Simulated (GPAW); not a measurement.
Write an ASE script for GPAW 26.7.0 that does the following.

```
Task                : band structure
Functional          : LDA
Potentials or basis : the program's PAW data sets (release 1.2.1) made for this functional
Cutoff              : 600 eV
Basis               : pw
k mesh              : 6 × 6 × 4
Occupations         : fermi-dirac, width 0.05 eV
Spin                : no spin polarisation
Maxiter             : 150
Band path           : GMKGALHA,LM,KH
Band points         : 100
```

The system is SnAu (Yuanjiangite).

```
Au Sn
1.0
     4.31400    0.00000    0.00000
    -2.15700    3.73603    0.00000
     0.00000    0.00000    5.51200
Au Sn
2 2
Direct
  0.00000 0.00000 0.50000
  0.00000 0.00000 0.00000
  0.66667 0.33333 0.75000
  0.33333 0.66667 0.25000
```

These files were run (other wordings do the same):

run.py

```python
from ase import Atoms
from ase.dft.bandgap import bandgap
from ase.io import write
from ase.units import GPa
from gpaw import GPAW, PW

atoms = Atoms(['Au', 'Au', 'Sn', 'Sn'],
              cell=[[4.314, 0.0, 0.0],
                    [-2.157, 3.7360335919, 0.0],
                    [0.0, 0.0, 5.512]],
              scaled_positions=[[0.0, 0.0, 0.5],
                                [0.0, 0.0, 0.0],
                                [0.6666666667, 0.3333333333, 0.75],
                                [0.3333333333, 0.6666666667, 0.25]],
              pbc=True)

calc = GPAW(mode=PW(600),
            xc='LDA',
            kpts={'size': (6, 6, 4), 'gamma': True},
            occupations={'name': 'fermi-dirac', 'width': 0.05},
            nbands=43,
            convergence={'density': 1e-05, 'energy': 1e-05},
            maxiter=150,
            txt='gpaw.txt')
atoms.calc = calc
energy = atoms.get_potential_energy()
forces = atoms.get_forces()
stress = atoms.get_stress()
calc.write('gs.gpw')
write('result.traj', atoms)
print(f'Energy: {energy:.6f} eV')
print('Forces (eV/A):')
print(forces.round(4))
print('Stress (GPa):', (stress / GPa).round(3))
print('Fermi level:', round(calc.get_fermi_level(), 4), 'eV')
print(f'Gap: {bandgap(calc)[0]:.4f} eV, direct: {bandgap(calc, direct=True)[0]:.4f} eV')

path = atoms.cell.bandpath('GMKGALHA,LM,KH', npoints=100, eps=1e-4)
bs_calc = calc.fixed_density(kpts=path, symmetry='off', nbands=63,
                             convergence={'bands': 'CBM+6.0', 'eigenstates': 1e-6}, txt='bands.txt')
bs = bs_calc.band_structure()
bs.write('bs.json')
print(f'Gap on the path: {bandgap(bs_calc)[0]:.4f} eV')
```

Potentials or basis: the program's PAW data sets (release 1.2.1) made for this functional, pw.

Launch:

```console
$ OMP_NUM_THREADS=1 python run.py
```

Results of the run:

The pressure is -0.8 GPa. The band gap along the path is none (metal or under the smearing width).

Caveat: with these Cu and Au data sets, volumes or pressures lay over 1.5 % or 2 GPa off other programs in two to four cells of ten; spin-orbit coupling is left out, which moves the levels of the heavy elements.

It took 3.5 min on 1 thread of Arm Neoverse V2 (shared host), peak memory 0.63 GiB.
